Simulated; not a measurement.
# TaS2: response to strain

Aim: deform TaS2 (zz strain of -2 %) and compute stress, forces and field gradients with LAPW, PAW and all-electron datasets made for the crystal.

Method: DFT PBE, scalar-relativistic.

## (1) Starting point

The structure is hexagonal, space group P6_3/mmc (No. 194). Conventional cell: a = 3.314 Å, b = 3.314 Å, c = 12.097 Å, α = 90.00°, β = 90.00°, γ = 120.00°. Ta (site symmetry -6m2) is surrounded by 6 S at 2.47 Å. S (site symmetry 3m) has 3 Ta at 2.47 Å as nearest neighbours.

As a file:

```cif
data_structure
_symmetry_space_group_name_H-M 'P 1'
_symmetry_Int_Tables_number 1
_cell_length_a 3.3140
_cell_length_b 3.3140
_cell_length_c 12.0970
_cell_angle_alpha 90.000
_cell_angle_beta 90.000
_cell_angle_gamma 120.000
_cell_volume 115.06
loop_
_atom_site_label
_atom_site_type_symbol
_atom_site_fract_x
_atom_site_fract_y
_atom_site_fract_z
_atom_site_occupancy
Ta1 Ta 0.00000 0.00000 0.25000 1
Ta2 Ta 0.00000 0.00000 0.75000 1
S1 S 0.33333 0.66667 0.12120 1
S2 S 0.66667 0.33333 0.62120 1
S3 S 0.33333 0.66667 0.37880 1
S4 S 0.66667 0.33333 0.87880 1
```

Atoms are numbered in the order of the input: Ta1, Ta2, S3, S4, S5, S6.

## (2) The deformed structure

Space group P6_3/mmc before, P6_3/mmc after.

## (3) All-electron LAPW

input.yaml reads:

```yaml
crystal:
  lattice:
    - [3.3140007846, 0.0, 0.0]
    - [-1.6570003923, 2.8700088676, 0.0]
    - [0.0, 0.0, 11.85506]
  atoms:
    - { symbol: Ta, position: [0.0, 0.0, 0.25] }
    - { symbol: Ta, position: [0.0, 0.0, 0.75] }
    - { symbol: S, position: [0.3333333333, 0.6666666667, 0.1212] }
    - { symbol: S, position: [0.6666666667, 0.3333333333, 0.6212] }
    - { symbol: S, position: [0.3333333333, 0.6666666667, 0.3788] }
    - { symbol: S, position: [0.6666666667, 0.3333333333, 0.8788] }
kpoints:
  mp_grid: { grid: [7, 7, 2] }
  band_path:
    path:
      - [0.0, 0.0, 0.0]
      - [0.5, 0.0, 0.0]
      - [0.3333333333, 0.3333333333, 0.0]
      - [0.0, 0.0, 0.0]
      - [0.0, 0.0, 0.5]
      - [0.5, 0.0, 0.5]
      - [0.3333333333, 0.3333333333, 0.5]
      - [0.0, 0.0, 0.5]
      - [0.5, 0.0, 0.5]
    npoints: 5
scf:
  occupations: { method: fermi_dirac, width: 0.01 }
hamiltonian:
  xc: pbe
  pseudopotentials: { kind: all_electron, lapw: { basis_error: 0.0005 } }
output:
  forces: true
  stress: true
  eigenvalues: true
```

The run is started by

```bash
$ dft run input.yaml --threads 2 --pin off --max-ram 8192MiB --backend cpu --events-out ev --progress --plain --runs-dir out
```

Output, shortened:

```text
LAPW: plane waves up to 8.872 Å⁻¹, error target 5.0e-4 eV per atom; small_component_spin mean_spin; S in spheres of 1.049 Å, 14 of its electrons in bands, Dirac shells []; Ta in spheres of 1.399 Å, 43 of its electrons in bands, Dirac shells []
[...]
Pseudopotentials: kind: all_electron
Pseudopotential: Ta, LAPW, valence charge 43, Koelling and Harmon's equation, gaussian nucleus
Pseudopotential: S, LAPW, valence charge 14, Koelling and Harmon's equation, gaussian nucleus
Functional definition: PBE
[...]
Crystal: 6 atoms, lattice volume = 112.756 Å³
Basis set: ecut = 299.87711940078424 eV, 1341 PW (Γ), exchange–correlation at level 2
Bands: 86, of which v1, the nominal top of the filled ones, is band 71 counted from 1 (70 counted from 0)
Symmetry: 24 space group operations
Space group: P63/mmc (ITA 194), of the structure as read, at distance tolerance 4.8e-5 Å
k-points: 16 of 98
[...]
SCF iter   1: F=—  HF=-892596.189005 eV  |F-HF|=—  |Δ(HF+E_count)|=         —  Δρ=4.39e-2  dr2=2.75e0  ethr=1.94e-3  ⟨swp⟩=2.0  Hψ=8856  notcnv=0
[...]
the basis was enlarged: its passes take 2.1 MiB over the memory plan, 2 of 2 planned eigensolver slots
[...]
SCF iter   9: F=-892595.094401 eV  HF=-892595.094401 eV  |F-HF|=2.79e-9  |Δ(HF+E_count)|=   1.09e-7  Δρ=2.43e-6  dr2=2.95e-9  ethr=1.46e-10  ⟨swp⟩=2.7  Hψ=3911  notcnv=0
[...]
NSCF: frozen V_eff on 41 k-points
SCF converged after 9 iterations
Free energy (F): -892595.094401 eV
[...]
E sigma→0 (E₀):  -892595.093742 eV
Entropy (-TS):   -0.001317 eV (-0.219 meV/atom)
Fermi energy:    12.621050 eV
[...]
--- Forces (eV/Å), atoms counted from 1 ---
  atom   1  Ta     0.00000000    -0.00000000    -0.00000000
  atom   2  Ta    -0.00000000     0.00000000     0.00000000
  atom   3  S      0.00000000     0.00000000    -0.65158390
  atom   4  S     -0.00000000    -0.00000000    -0.65158390
  atom   5  S     -0.00000000     0.00000000     0.65158390
  atom   6  S      0.00000000    -0.00000000     0.65158390
[...]
--- Stress (GPa, compression-positive) ---
        4.793648       0.000000      -0.000000
        0.000000       4.793648       0.000000
       -0.000000       0.000000       8.790709
  P = ⅓ Tr σ = 6.1260 GPa (61.260 kbar)
--- Band table (eV; the first three rows and the last of 16) ---
[...]
```

Run time: 65 s. Hardware: 2 threads of Arm Neoverse V1, shared host; peak memory 0.65 GiB.

In short: pressure 6.13 GPa; no gap; largest force 0.652 eV/Å.

## (4) PAW with frozen cores

input.yaml: that of step 3 with these lines changed.

```diff
@@ -14,14 +14,2 @@
   mp_grid: { grid: [7, 7, 2] }
-  band_path:
-    path:
-      - [0.0, 0.0, 0.0]
-      - [0.5, 0.0, 0.0]
-      - [0.3333333333, 0.3333333333, 0.0]
-      - [0.0, 0.0, 0.0]
-      - [0.0, 0.0, 0.5]
-      - [0.5, 0.0, 0.5]
-      - [0.3333333333, 0.3333333333, 0.5]
-      - [0.0, 0.0, 0.5]
-      - [0.5, 0.0, 0.5]
-    npoints: 5
 scf:
@@ -30,3 +18,3 @@
   xc: pbe
-  pseudopotentials: { kind: all_electron, lapw: { basis_error: 0.0005 } }
+  pseudopotentials: { kind: paw }
 output:
@@ -35 +23,2 @@
   eigenvalues: true
+  efg: { contact_densities: true }
```

The run is started by

```bash
$ dft run input.yaml --threads 2 --pin off --max-ram 8192MiB --backend cpu --events-out ev --progress --plain --runs-dir out
```

Output:

```text
Ta: output.efg is read without spin–orbit coupling, which moves field gradients at and beside such atoms by some per cent and up to a factor of two; PAW files take it under magnetization.noncollinear and magnetization.spin_orbit
Engine: dft
Pseudopotentials: kind: paw
Pseudopotential: Ta, paw, valence charge 13, recommended cutoff 420 eV (normal)
Pseudopotential: S, paw, valence charge 6, recommended cutoff 420 eV (normal)
[... 1 set-up line as earlier in the session ...]
  parameter kappa = 0.804
  parameter beta = 0.06672455060314922
  exchange = pbe_x(kappa = kappa, mu = beta*pi^2/3)
  correlation = pbe_c(beta = beta)
Crystal: 6 atoms, lattice volume = 112.756 Å³
Basis set: ecut = 420 eV, 2247 PW (Γ), exchange–correlation on 48×48×160 points (8 copies of the dense FFT grid, shifted against one another)
Bands: 31, of which v1, the nominal top of the filled ones, is band 25 counted from 1 (24 counted from 0)
[... 2 set-up lines as earlier in the session ...]
k-points: 16 of 98
Non-local potential: Ta, projectors of the file, l = 0: 3, l = 1: 2, l = 2: 2, l = 3: 1
Non-local potential: S, projectors of the file, l = 0: 2, l = 1: 2, l = 2: 2
PAW form: soft (Blöchl's): semilocal exchange-correlation on the pseudo side does not see the compensation charge
PAW one-centre angular grid: Ta, 590 points (default); XC on 64 Gauss nodes
PAW one-centre angular grid: S, 110 points (default); XC on 64 Gauss nodes
Initial density: superposition of atomic densities (neutral atoms: chi_scale 0, normalization atom), corrected by the library's trained network
Initial wavefunctions: pseudopotential atomic-orbital guess
Functional: x = pbe(κ = 0.804, μ = 0.2195149727645171), c = pbe(β = 0.06672455060314922)
SCF iter   1: F=—  HF=-23478.939899 eV  |F-HF|=—  |Δ(HF+E_count)|=         —  Δρ=3.53e-3  dr2=5.28e-3  ethr=1.77e-3  ⟨swp⟩=6.2  Hψ=2306  notcnv=0
preconditioner: auto → Kerker (q_TF=auto, 2.382 Å⁻¹)  [metal: Δε(μ)=0.014 eV  Ē_g=8.349 eV  σ=0.010 eV  W_gap=0.32  n_scr=26 (ndim 8)  ℏωp=20.4 eV  f_vac=0.007  D(μ)=3.84/eV (n_scr^D=38)]
SCF iter   2: F=—  HF=-23478.943928 eV  |F-HF|=—  |Δ(HF+E_count)|=   4.03e-3  Δρ=2.08e-3  dr2=2.15e-3  ethr=1.06e-5  ⟨swp⟩=2.6  Hψ=925  notcnv=0  defer=23
SCF iter   3: F=—  HF=-23478.947387 eV  |F-HF|=—  |Δ(HF+E_count)|=   3.46e-3  Δρ=2.19e-4  dr2=9.00e-5  ethr=4.30e-6  ⟨swp⟩=2.0  Hψ=810  notcnv=0  defer=23
SCF iter   4: F=—  HF=-23478.947290 eV  |F-HF|=—  |Δ(HF+E_count)|=   9.65e-5  Δρ=9.50e-5  dr2=1.01e-5  ethr=1.80e-7  ⟨swp⟩=2.1  Hψ=636  notcnv=0  defer=23
SCF iter   5: F=—  HF=-23478.947294 eV  |F-HF|=—  |Δ(HF+E_count)|=   3.52e-6  Δρ=2.38e-5  dr2=7.19e-7  ethr=2.02e-8  ⟨swp⟩=2.0  Hψ=742  notcnv=0  defer=23
SCF iter   6: F=—  HF=-23478.947294 eV  |F-HF|=—  |Δ(HF+E_count)|=    0.00e0  Δρ=9.00e-6  dr2=1.30e-7  ethr=2.00e-10  ⟨swp⟩=9.5  Hψ=2267  notcnv=0
SCF iter   7: F=-23478.947294 eV  HF=-23478.947294 eV  |F-HF|=1.14e-9  |Δ(HF+E_count)|=   6.19e-8  Δρ=1.23e-6  dr2=2.90e-9  ethr=2.00e-10  ⟨swp⟩=4.2  Hψ=1625  notcnv=0
SCF 1 converged in 7 iterations: F = -23478.947294 eV  dr2 = 2.90e-9
SCF converged after 7 iterations
Free energy (F): -23478.947294 eV
Harris-Foulkes:  -23478.947294 eV  (|F-HF|=1.14e-9)
Internal energy: -23478.946013 eV  (E = F + TS)
E sigma→0 (E₀):  -23478.946653 eV
Entropy (-TS):   -0.001281 eV (-0.213 meV/atom)
Fermi energy:    10.046874 eV
--- Per-component energies (eV) ---
  E_band       = -360.225274
  E_kinetic    = 1165.801453
  E_local      = -2770.522421  (includes V_loc(G=0)·N_el)
  E_nonlocal   = 143.044889
  E_hartree    = 1055.052730
  E_xc         = -828.398785
  E_vxc        = -761.901416  (∫ρ·V_xc dr)
  E_paw        = -19195.051184  (= ΣΔE_a)
  E_vpaw       = -246.751826  (= ΣTr[D̂ρ^β])
  E_aug_tail   = 0.000296  (compensation charges beyond the density's cutoff)
  E_ewald      = -3048.872992
  E_smearing   = -0.001281  (= −TS)
  E_closure    = -0.000000  (closes the sum)
  Σ components = -23478.947294   (vs F -23478.947294, Δ=0.00e0)
--- Forces (eV/Å), atoms counted from 1 ---
  atom   1  Ta     0.00000000    -0.00000000    -0.00000000
  atom   2  Ta    -0.00000000     0.00000000     0.00000000
  atom   3  S      0.00000000    -0.00000000    -0.65062769
  atom   4  S      0.00000000     0.00000000    -0.65062769
  atom   5  S      0.00000000    -0.00000000     0.65062769
  atom   6  S     -0.00000000     0.00000000     0.65062769
  max |Σ_I F_I| component: 2.22e-16 eV/Å
--- Stress (GPa, compression-positive) ---
        4.759902       0.000000      -0.000000
        0.000000       4.759902      -0.000000
       -0.000000      -0.000000       8.768151
  P = ⅓ Tr σ = 6.0960 GPa (60.960 kbar)
--- PAW observables at the nuclei: V_zz in 10²¹ V/m², potentials from the cell's mean, atoms counted from 1 ---
  atom   1  Ta V_zz =   -17.299243   η = 0.0000   by run symmetry: allowed
            electrostatic potential = -14488.624726 V   contact ρ = 8154456.557593 e/Å³
  atom   2  Ta V_zz =   -17.299243   η = 0.0000   by run symmetry: allowed
            electrostatic potential = -14488.624726 V   contact ρ = 8154456.557593 e/Å³
  atom   3  S  V_zz =    -3.965993   η = 0.0000   by run symmetry: allowed
            electrostatic potential = -1638.017557 V   contact ρ = 19769.142586 e/Å³
  atom   4  S  V_zz =    -3.965993   η = 0.0000   by run symmetry: allowed
            electrostatic potential = -1638.017557 V   contact ρ = 19769.142586 e/Å³
  atom   5  S  V_zz =    -3.965993   η = 0.0000   by run symmetry: allowed
            electrostatic potential = -1638.017557 V   contact ρ = 19769.142586 e/Å³
  atom   6  S  V_zz =    -3.965993   η = 0.0000   by run symmetry: allowed
            electrostatic potential = -1638.017557 V   contact ρ = 19769.142586 e/Å³
--- Band table (eV; the first three rows and the last of 16) ---
  k-point 0: bands = ["-57.7903", "-57.7903", "-24.3473", "-24.3471", "-24.2129", "-24.2129", "-24.2129", "-24.2129", "-4.3410", "-4.0418", "-2.7769", "-2.2118", "3.6957", "5.0210", "7.4106", "7.4106", "7.4560", "7.4560", "7.4948", "8.6081", "8.6081", "8.6478", "8.6478", "10.0382", "10.8125", "11.9128", "13.2367", "13.2367", "13.4794", "13.4794", "13.4847"]
  k-point 1: bands = ["-57.7903", "-57.7903", "-24.3472", "-24.3472", "-24.2129", "-24.2129", "-24.2129", "-24.2129", "-4.2121", "-4.2121", "-2.4800", "-2.4800", "4.2503", "4.2503", "7.4328", "7.4328", "7.4328", "7.4328", "8.6286", "8.6286", "8.6286", "8.6286", "8.6368", "8.6368", "11.6065", "11.6065", "13.3034", "13.3034", "13.3034", "13.3034", "13.6041"]
  k-point 2: bands = ["-57.7875", "-57.7875", "-24.3351", "-24.3350", "-24.2762", "-24.2761", "-24.2273", "-24.2273", "-4.0508", "-3.7560", "-2.6741", "-2.1587", "4.0373", "5.3400", "6.6306", "6.7209", "6.9850", "7.6536", "7.7258", "7.9215", "8.1559", "8.2587", "8.6119", "9.9193", "10.6072", "11.1039", "13.0410", "13.2366", "13.3247", "13.5167", "13.5616"]
  k-point 15: bands = ["-57.7739", "-57.7739", "-24.4798", "-24.4798", "-24.3861", "-24.3861", "-24.2769", "-24.2769", "-2.2528", "-2.2528", "-1.9385", "-1.9385", "4.9453", "4.9453", "5.0029", "5.0029", "6.2256", "6.2256", "6.6328", "6.6328", "7.2066", "7.2066", "8.4254", "8.4254", "10.4880", "10.4880", "12.8074", "12.8074", "14.1803", "14.1803", "15.0561"]
```

Wall time 3.2 s (2 threads of Arm Neoverse V1, shared host); peak memory 0.44 GiB.

Result: pressure 6.10 GPa; no gap; largest force 0.651 eV/Å; Vzz Ta1 -17.30 (η = 0.00), S3 -3.97 (η = 0.00) (10²¹ V/m²).

(Continued in part 2 of 2.)
